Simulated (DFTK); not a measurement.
## NbB2 under changes of volume

One of the cells (9.089 Å³/atom); the others are scaled copies at fixed shape and fractional positions:

```xyz
3
Lattice="3.0860 0.0000 0.0000 -1.5430 2.6726 0.0000 0.0000 0.0000 3.3060" Properties=species:S:1:pos:R:3 pbc="T T T"
Nb    0.0000    0.0000    0.0000
B     1.5430    0.8909    1.6530
B     0.0000    1.7817    1.6530
```

```yaml
Program: DFTK 0.8.2
Functional: PBE
Potentials_or_basis: dojo.nc.sr.pbe.v0_4_1.standard.upf (PBE)
Cutoff: 1116 eV
k_mesh: 10 × 10 × 8
Occupations: fermi-dirac, width 0.05 eV
Spin: no spin polarisation
```

| volume (Å³/atom) | energy over the lowest point (meV/atom) | pressure (GPa) |
| --- | --- | --- |
| 8.543 | 60.96 | 28.2 |
| 8.725 | 33.53 | 20.2 |
| 8.907 | 14.75 | 13.0 |
| 9.089 | 3.82 | 6.4 |
| 9.271 | 0.00 | 0.4 |
| 9.452 | ? | ? |
| 9.634 | 11.10 | -9.9 |

Problem. What does the run at 9.452 Å³/atom give?

Solution. Energy over the lowest point 2.63 meV/atom; pressure -5.0 GPa.

Worked out: A Birch-Murnaghan fit of order 3 (a polynomial in V^(-2/3)) to the other rows has its minimum at 9.28 Å³/atom with B0 = V·E''(V) = 288 GPa and B' = 3.9 at fixed shape and positions, which overstates the stiffness. It gives 2.62 meV/atom at 9.452 Å³/atom, against the run's 2.63, and -dE/dV = -5.0 GPa, against -5.0.

Energies are extrapolated to zero smearing.

Cost: 7 timed runs behind this (PBE single point; inputs of 3 atoms) needed 43 to 51 s of wall time each (median 45 s), on one thread of Intel Xeon 6975P-C (Granite Rapids). Launch command: `julia --threads=1 run.jl`. The hosts were shared with other jobs.
